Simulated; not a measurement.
**ZnIn2S4 — ¹¹³In NMR of the central transition**

Cell: a computed structure from the Materials Project (it need not be an observed phase).

Space group P6_3mc (No. 186); a = 3.9248, c = 25.3096 Å, γ = 120.00°.

| site | Wyckoff | site symmetry | x | y | z |
| --- | --- | --- | --- | --- | --- |
| Zn | 2a | 3m. | 0.0000 | 0.0000 | 0.4119 |
| In3 | 2b | 3m. | 0.3333 | 0.6667 | 0.0974 |
| In5 | 2b | 3m. | 0.6667 | 0.3333 | 0.2556 |
| S7 | 2b | 3m. | 0.6667 | 0.3333 | 0.4317 |
| S9 | 2b | 3m. | 0.3333 | 0.6667 | 0.1944 |
| S10 | 2a | 3m. | 0.0000 | 0.0000 | 0.3051 |
| S11 | 2a | 3m. | 0.0000 | 0.0000 | 0.5545 |

One atom of each set is listed.

Level of theory: DFT, r2SCAN, plane waves and PAW, scalar-relativistic, 500 eV cutoff, Γ-centred 8×8×2 k-points, Fermi–Dirac smearing 0.02 eV.

¹¹³In has I = 9/2 and Q = 761.0 mb (Pyykkö 2018); at 35.2 T its Larmor frequency is ν₀ = 329.7 MHz (from the bare nuclear moment; shielding lowers the observed one by a per cent or two). Only the quadrupole interaction is simulated: positions count from each site's isotropic chemical shift, and shift anisotropy, dipolar and J coupling are left out.

The In sites: In3 (2 atoms; 4 S at 2.46–2.51 Å); In5 (2 atoms; 6 S at 2.59–2.74 Å).

Fitted components of the simulated spectrum:

```json
{"component": "A", "|C_Q| (MHz)": "81.7", "η": "0.00"}
{"component": "B", "|C_Q| (MHz)": "98.6", "η": "0.00"}
```

Task: Which site most likely gives which component?

Result: By the calculation, A is In3, B is In5. An axis of threefold or higher order runs through In3 and In5, so V_zz lies along it and η is zero. Like point charges on the first shell alone (each adding as 1/d³) would give the same order.

Without spin–orbit coupling (the program notes it for In) the gradients can shift by some per cent, and by up to a factor of two, as the program warns. With a gap of 0.4 eV on this mesh, the gradients can still move by some per cent as the k-mesh gets denser.

Time and hardware: the run behind this (14 atoms in its input) took 2 min of wall time on one thread of Arm Neoverse V2. Launch command: `dft run input.yaml --threads 1 --pin off --max-ram 2560MiB --backend cpu --events-out ev --progress --plain --runs-dir out`. The host was shared, and the program was a development build.
